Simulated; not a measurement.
Method: DFT PBE, scalar-relativistic, plane waves, PAW. Settings: cutoff 420 eV, Γ-centred meshes no coarser than 0.19 Å⁻¹ for metals and 0.3 Å⁻¹ for insulators (2π included), Gaussian smearing.

Temperature and zero-point effects are left out. The comparison covers the computed candidates alone. For metals, differences of a few meV/atom aren't resolved. No run is spin-polarised.

7 distinct structures were compared, and only named types are asked about.

Which is lower for NbRh, the CuAu (L1_0) or the CoSn (Nb on Co sites) structure, and by how much?

The CuAu (L1_0) structure, by 893 meV/atom. It takes 15.9 Å³/atom against 19.4.

Which is lower for NbRh, the CuPt (L1_1) or the AuCd (B19) structure, and by how much?

The AuCd (B19) structure, by 222 meV/atom. It takes 15.9 Å³/atom against 16.0.

Which is lower for NbRh, the CoSn (Nb on Co sites) or the rock salt structure, and by how much?

The rock salt structure, by 363 meV/atom. It takes 17.8 Å³/atom against 19.4.

Timing: 11 of the runs behind this (PBE cell relaxation) needed 5.4 s to 6.9 min of wall time each (median 97 s), on 1 to 4 threads of various AMD EPYC, Arm Neoverse and Intel Xeon processors (where recorded). Some hosts were shared, and the program was a development build.
